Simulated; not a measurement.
# CdCu2GeSe4: equation of state with PBEsol

Crystal: CdCu2GeSe4.

```
CELL_PARAMETERS angstrom
-2.87410 2.87410 5.52665
2.87410 -2.87410 5.52665
2.87410 2.87410 -5.52665
ATOMIC_POSITIONS crystal
Cd 0.00000 0.00000 0.00000
Se 0.13680 0.59580 0.00000
Se 0.86320 0.86320 0.45900
Se 0.59580 0.13680 0.00000
Se 0.40420 0.40420 0.54100
Ge 0.50000 0.50000 0.00000
Cu 0.75000 0.25000 0.50000
Cu 0.25000 0.75000 0.50000
```

```json
{"Program": "unnamed code", "Task": "equation of state", "Functional": "PBEsol", "Potentials or basis": "all-electron LAPW, scalar-relativistic", "Basis error allowed": "0.001 eV/atom", "k mesh": "7 × 7 × 7", "Occupations": "fermi-dirac, width 0.05 eV", "Spin": "no spin polarisation"}
```

The equilibrium volume is 22.72 Å³/atom, the bulk modulus at fixed shape and positions is 66 GPa and the pressure derivative of the bulk modulus is 4.8.

Energy against volume, from the lowest point:
| volume (Å³/atom) | energy (meV/atom) |
| --- | --- |
| 21.457 | 16.00 |
| 21.913 | 6.18 |
| 22.370 | 1.02 |
| 22.826 | 0.00 |
| 23.283 | 2.67 |
| 23.739 | 8.63 |
| 24.196 | 17.50 |

All runs of the series together: 22 min on 4 threads of AMD EPYC 7R43 64-Core Processor (Zen 3) (shared host).

Caveat: the cell was scaled at fixed shape and fractional positions, which overstates the stiffness of a crystal with free parameters, most of all of layers and chains; the run has no spin polarisation.
